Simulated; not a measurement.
Crystal: VO2.

```xyz
12
Lattice="6.0150 -1.8465 0.0000 6.0150 1.8465 0.0000 -1.7804 0.0000 6.1682" Properties=species:S:1:pos:R:3 pbc="T T T"
V    -0.0673    0.0000    4.3177
V    10.3170    0.0000    1.8505
V     1.8563    0.0000    1.6963
V     8.3934    0.0000    4.4719
O     2.0356    0.0000    3.8675
O     8.2141    0.0000    2.3007
O     0.0729    0.0000    2.4981
O    10.1767    0.0000    3.6701
O     1.6321    0.0000    0.0555
O     8.6176    0.0000    6.1127
O     3.8243    0.0000    1.6716
O     6.4254    0.0000    4.4966
```

* Program: an electronic-structure code
* Task: relaxation of cell and atoms
* Functional: RPBE
* Potentials or basis: built-in PAW
* Cutoff: 420 eV (not typed: the program's choice for these potentials)
* k mesh: 8 × 8 × 5
* Occupations: fermi-dirac, width 0.05 eV
* Spin: collinear spin, ferromagnetic start
* Starting moments: [2.0, 2.0, 2.0, 2.0, 0.0, 0.0, 0.0, 0.0, 0.0, 0.0, 0.0, 0.0] μB

At the start: volume 11.42 Å³/atom.

Task: How do energy, volume and symmetry change on relaxing?

Result: It ends after 12 steps and the volume is 11.75 Å³/atom (+2.9 %); space group C2/m (No. 12, to 0.05 Å); moment 4.00 μB per cell.

Step by step:
| step | energy change (eV) | largest force (eV/Å) | volume (Å³) |
| --- | --- | --- | --- |
| 1 | 0.0000 | 3.2084 | 137.02 |
| 2 | -0.7608 | 1.7017 | 140.47 |
| 3 | -1.0968 | 0.4636 | 142.09 |
| 4 | -1.1414 | 0.1128 | 140.75 |
| 5 | -1.1430 | 0.0491 | 140.77 |
| 6 | -1.1433 | 0.0115 | 140.74 |
| 7 | -1.1433 | 0.0142 | 140.74 |
| 8 | -1.1434 | 0.0009 | 140.72 |
| 9 | -1.1613 | 0.0018 | 140.72 |
| 10 | -1.1605 | 0.0165 | 140.98 |
| 11 | -1.1606 | 0.0063 | 140.95 |
| 12 | -1.1614 | 0.0063 | 140.95 |

Final structure:
```xyz
12
Lattice="6.0359 -1.8638 -0.0448 6.0359 1.8638 -0.0448 -1.8325 0.0000 6.2781" Properties=species:S:1:pos:R:3 pbc="T T T"
V    -0.0656    0.0000    4.3809
V    10.3048    0.0000    1.8075
V     1.8423    0.0000    1.6905
V     8.3969    0.0000    4.4980
O     2.0369    0.0000    4.1410
O     8.2023    0.0000    2.0475
O     0.0419    0.0000    2.3185
O    10.1973    0.0000    3.8700
O     1.6222    0.0000    0.0259
O     8.6170    0.0000    6.1626
O     3.8538    0.0000    1.8121
O     6.3854    0.0000    4.3763
```

Caveat: the plane-wave basis is chosen anew once the cell has moved, so the energies of steps on either side of that aren't comparable; the pressure holds a Pulay correction of +0.6 GPa for the finite cutoff; the PAW data sets come from PBE, with cores solved anew for the run's functional, which leaves a small shift of forces and pressure.

Time and hardware: the RPBE cell relaxation behind this (12 atoms in its input) took 7.1 min (wall time) on 4 threads of Intel Xeon Platinum 8375C (Ice Lake), with a peak memory of 1.5 GiB. Launch command: `dft run input.yaml --threads 4 --pin off --max-ram 11264MiB --backend cpu --events-out ev --progress --plain --runs-dir out`. The host was shared with other jobs. The program was a development build.
